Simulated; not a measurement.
How far is PAW off for YC2?

```
Y C
1.0
    -1.83855    1.83855    3.09410
     1.83855   -1.83855    3.09410
     1.83855    1.83855   -3.09410
Y C
1 2
Direct
  0.00000 0.00000 0.00000
  0.39510 0.39510 0.00000
  0.60490 0.60490 0.00000
```

Atom numbers follow the list: Y1, C2, C3.

The cell is COD entry 1532420, as deposited and not checked against the literature; nothing was relaxed.

Spin polarisation is left out, and whether a magnetic state lies lower isn't shown here.

All numbers are computed: DFT, PBE, PAW with the program's default frozen-core files, scalar-relativistic; DFT, PBE, all-electron PAW with datasets made for the crystal, scalar-relativistic; DFT, PBE, all-electron LAPW, scalar-relativistic.

For PAW: a Γ-centred 10×10×13 k mesh, Fermi–Dirac smearing of 0.05 eV, cutoff 420 eV, no spin polarisation; this mesh doesn't keep the crystal's whole symmetry, which leaves small spurious terms. The crystal-made all-electron datasets (AE datasets) take a cutoff of 680 eV at this cell. LAPW targets a basis error of 1 meV/atom. The runs share mesh, smearing and spin set-up. Plane-wave (PAW) pressures include the program's estimate of the Pulay term.

Stress and pressure are positive in compression.

No spin–orbit coupling: at heavy atoms the gradients can be off by tens of per cent for that reason.

In a metal, gradients converge slowly with the k mesh: the values move by tens of per cent from one mesh to another, at times in sign, so only the comparison on one mesh counts.

Levels count from the Fermi level.

```tsv
quantity	PAW	AE datasets	LAPW
pressure (GPa)	0.32	0.31	0.31
stress xx (GPa)	0.07	0.08	0.09
stress zz (GPa)	0.84	0.76	0.76
stress xy (GPa)	0.06	0.06	0.06
force on C2, z (eV/Å)	-0.110	-0.097	-0.097
highest filled level at M (eV)	-0.808	-0.809	-0.809
lowest empty level at M (eV)	3.574	3.574	3.574
highest filled level at Γ (eV)	-0.501	-0.501	-0.501
lowest empty level at Γ (eV)	0.471	0.471	0.471
field gradient Vzz at Y1 (10²¹ V/m²)	-13.07	?	–
field gradient Vzz at C2 (10²¹ V/m²)	?	?	–
```

**Question.** What belongs in the row "field gradient Vzz at C2 (10²¹ V/m²)", column "AE datasets"?

**Answer.** -5.93.

**Question.** Give the missing entry: row "field gradient Vzz at Y1 (10²¹ V/m²)", column "AE datasets".

**Answer.** -12.90.

**Question.** What belongs in the row "field gradient Vzz at C2 (10²¹ V/m²)", column "PAW"?

**Answer.** -5.75.

Run times: 3 timed runs behind this (inputs of 3 atoms) needed 44 s to 4.3 min of wall time each, on one thread (processor not recorded). The program was a development build.
